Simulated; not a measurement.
# Two runs on Sb$_{2}$Au

The cell comes from COD entry 9009002, which wasn't checked; take it as a given geometry.

First run: DFT, PBE, all-electron LAPW, scalar-relativistic.

Command: `dft run input.yaml --threads 1 --pin off --max-ram 4096MiB --backend cpu --events-out ev --progress --plain --runs-dir out` The run took 69 s on 1 thread of Arm Neoverse V2, on a shared host, peak memory 0.48 GiB.

```yaml
crystal:
  lattice:
    - [0.0, 3.328, 3.328]
    - [3.328, 0.0, 3.328]
    - [3.328, 3.328, 0.0]
  atoms:
    - { symbol: Sb, position: [0.25, 0.25, 0.25] }
    - { symbol: Sb, position: [0.75, 0.75, 0.75] }
    - { symbol: Au, position: [0.0, 0.0, 0.0] }
kpoints:
  mp_grid: { grid: [9, 9, 9] }
  band_path:
    path:
      - [0.0, 0.0, 0.0]
      - [0.5, 0.0, 0.5]
      - [0.625, 0.25, 0.625]
      - [0.375, 0.375, 0.75]
      - [0.0, 0.0, 0.0]
      - [0.5, 0.5, 0.5]
      - [0.5, 0.25, 0.75]
      - [0.5, 0.0, 0.5]
    npoints: 14
scf:
  occupations: { method: fermi_dirac, width: 0.08 }
hamiltonian:
  xc: pbe
  pseudopotentials: { kind: all_electron, lapw: { basis_error: 0.001 } }
output:
  forces: true
  stress: true
  eigenvalues: true
  fatbands: true
  populations: true
  dos: { projected: true, de: 0.2, e_range: [-14, 8] }
```

Result: converged; pressure 9.21 GPa; 9 SCF iterations.

Spin–orbit coupling is left out, though it moves levels of the heavy atoms by tenths of an eV or more.

The input is then changed:

```diff
@@ -26,10 +26,9 @@
   xc: pbe
   pseudopotentials: { kind: all_electron, lapw: { basis_error: 0.001 } }
+  dispersion: d3bj
 output:
   forces: true
   stress: true
   eigenvalues: true
-  fatbands: true
   populations: true
-  dos: { projected: true, de: 0.2, e_range: [-14, 8] }
```

Predict the outcome of the changed run.

It converged; pressure 5.51 GPa; 9 SCF iterations.
